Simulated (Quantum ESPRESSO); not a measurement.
InRh:

```
In Rh
1.0
     3.19600    0.00000    0.00000
     0.00000    3.19600    0.00000
     0.00000    0.00000    3.19600
In Rh
1 1
Direct
  0.50000 0.50000 0.50000
  0.00000 0.00000 0.00000
```

* Program: Quantum ESPRESSO 7.5
* Task: phonons and electron-phonon coupling
* Functional: PBEsol
* Potentials or basis: GBRV 1.5 PBEsol
* Cutoff: 762 eV
* Density cutoff: 6095 eV
* k mesh: 6 × 6 × 6
* Occupations: methfessel-paxton, width 0.272 eV
* Spin: no spin polarisation
* Mixing beta: 0.5
* Most SCF iterations: 120
* SCF threshold: 4e-10 Ry
* q mesh: 2 × 2 × 2

The cell and the atoms were relaxed first, to 16.15 Å³/atom (a = 3.185 Å, b = 3.185 Å, c = 3.185 Å, α = 90.00°, β = 90.00°, γ = 90.00°), and the response was taken there.

**Question.** Is this structure dynamically stable at this level, and how far does the spectrum reach?

**Answer.** Yes, as far as this q mesh shows: no mode on the path is imaginary. The highest frequency is 212 cm⁻¹.

Phonon frequencies at the corners of the path (cm⁻¹, interpolated; i marks imaginary ones):
```csv
point,frequencies
Γ,0 0 0 179 179 179
X,115 115 128 128 168 189
M,89 89 120 125 212 212
R,137 137 137 167 167 167
```

Harmonic thermodynamics per atom at this volume (zero-point energy 25.9 meV, Debye temperature from the second moment 270 K):
```csv
T (K),free energy (meV),entropy (k_B),heat capacity Cv (k_B)
50,25.4,0.44,1.03
100,21.0,1.56,2.15
200,-0.5,3.29,2.75
298.15,-33.3,4.42,2.88
500,-124.5,5.93,2.96
800,-297.2,7.33,2.98
```

Phonon states per cell in windows of 10 cm⁻¹ (negative: imaginary):
```csv
from (cm⁻¹),total,In,Rh
0,0.00,0.00,0.00
10,0.00,0.00,0.00
20,0.01,0.00,0.00
30,0.02,0.01,0.01
40,0.03,0.02,0.02
50,0.06,0.03,0.03
60,0.10,0.05,0.05
70,0.15,0.07,0.08
80,0.27,0.12,0.15
90,0.57,0.25,0.32
100,0.66,0.27,0.39
110,0.37,0.14,0.22
120,0.54,0.19,0.34
130,0.44,0.19,0.25
140,0.26,0.17,0.10
150,0.36,0.24,0.12
160,0.32,0.19,0.13
170,0.28,0.15,0.13
180,0.40,0.22,0.18
190,0.79,0.48,0.31
200,0.33,0.19,0.14
210,0.01,0.01,0.01
```

A q mesh this small can miss soft modes between its points.

Caveat: the k mesh is coarse; the mesh is thin for the phonons of a metal; λ from interpolated matrix elements is rough: modes that symmetry makes equal can differ by tens of percent; the q mesh is small, so phonon branches between its points and thermal values are rough.

The Quantum ESPRESSO run behind this (2 atoms in its input) took 20 min on one thread of Arm Neoverse V2. The host was shared, so the time is rough.
